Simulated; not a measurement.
# Structures of Ti$_{3}$Hg: which is lowest?

Plane-wave DFT with scalar-relativistic PAW potentials, cutoff 420 eV, Γ-centred meshes chosen by cell and gap, Gaussian smearing with energies taken to zero width. Every cell was relaxed (cell and atoms) in a run of its own, within the symmetry of its start. Functional: PBE.

Relaxed structures (starts from databases or built by putting these elements on another compound's sites):
A. R-3m, 8 atoms in the computed cell, a = 7.487 Å, c = 9.500 Å; sites (symmetry × multiplicity) Ti .m × 18, Hg 3m × 6; start: built
B. P6_3/mmc, 8 atoms in the computed cell, a = 5.825 Å, c = 4.853 Å; sites (symmetry × multiplicity) Ti mm2 × 6, Hg -6m2 × 2; start: built
C. Pm-3m, 4 atoms in the computed cell, a = 4.137 Å; sites (symmetry × multiplicity) Ti 4/mm.m × 3, Hg m-3m × 1; start: database

**Question.** Rank them by energy. Could pressure change the order?

**Answer.**
| structure | group | E − E(lowest) (meV/atom) | V (Å³/atom) | gap on mesh (eV) |
| --- | --- | --- | --- | --- |
| C | Pm-3m | 0.0 | 17.70 | 0.00 |
| B | P6_3/mmc | 32 | 17.82 | 0.00 |
| A | R-3m | 355 | 19.22 | 0.00 |

C is lowest, 32 meV/atom under B. The lowest is also the densest of these, so pressure wouldn't bring one of the others in at first order. Other structures may lie lower than all of these, and vibrations aren't counted.

Spin-orbit coupling is left out, which matters for the bands of heavy elements.

Timing: 3 timed runs behind this (PBE cell relaxation; inputs of 4 to 8 atoms) took 38 to 92 s of wall time each, on one thread of AMD EPYC 7B13 (Zen 3) or Arm Neoverse V1 (where recorded). Launch command of the longest: `dft run input.yaml --threads 1 --pin off --max-ram 2560MiB --backend cpu --events-out ev --progress --plain --runs-dir out`. Some hosts were shared, so the times are rough. The program was a development build.
